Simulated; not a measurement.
Ni3Ge, 4 atoms in the cell. Symmetry: Pm-3m, No. 221, cubic system. Conventional cell: a = 3.530 Å, b = 3.530 Å, c = 3.530 Å, α = 90.00°, β = 90.00°, γ = 90.00°. Around Ge (site symmetry m-3m) lie 12 Ni at 2.50 Å. Around Ni (site symmetry 4/mmm) lie 4 Ge at 2.50 Å and 8 Ni at 2.50 Å. The cell comes from a database or a generator and needn't be the stable form of this composition.

| Property | Result |
| --- | --- |
| Program | unnamed code |
| Task | single point |
| Functional | PBE |
| Potentials or basis | built-in PAW |
| Cutoff | 420 eV (not typed: the program's choice for these potentials) |
| k mesh | 6 × 6 × 6 |
| Occupations | fermi-dirac, width 0.05 eV |
| Spin | collinear spin, ferromagnetic start |
| Starting moments | [0.0, 0.7333333333, 0.7333333333, 0.7333333333] μB |
| Fixed moment | 2.2 μB |

Potentials or basis: built-in PAW.

The run is started by

```sh
$ dft run input.yaml --threads 2 --pin off --max-ram 5632MiB --backend cpu --events-out ev --progress --plain --runs-dir out
```

Hardware: 2 threads of Arm Neoverse V1 (shared host).

**Question.** Estimate the wall time of this run.

**Answer.** Wall time 2.8 s on 2 threads of Arm Neoverse V1, with other jobs on the host, peak memory 0.34 GiB. Counts: scf iterations 10, plane waves 847, k points 20, bands 43.
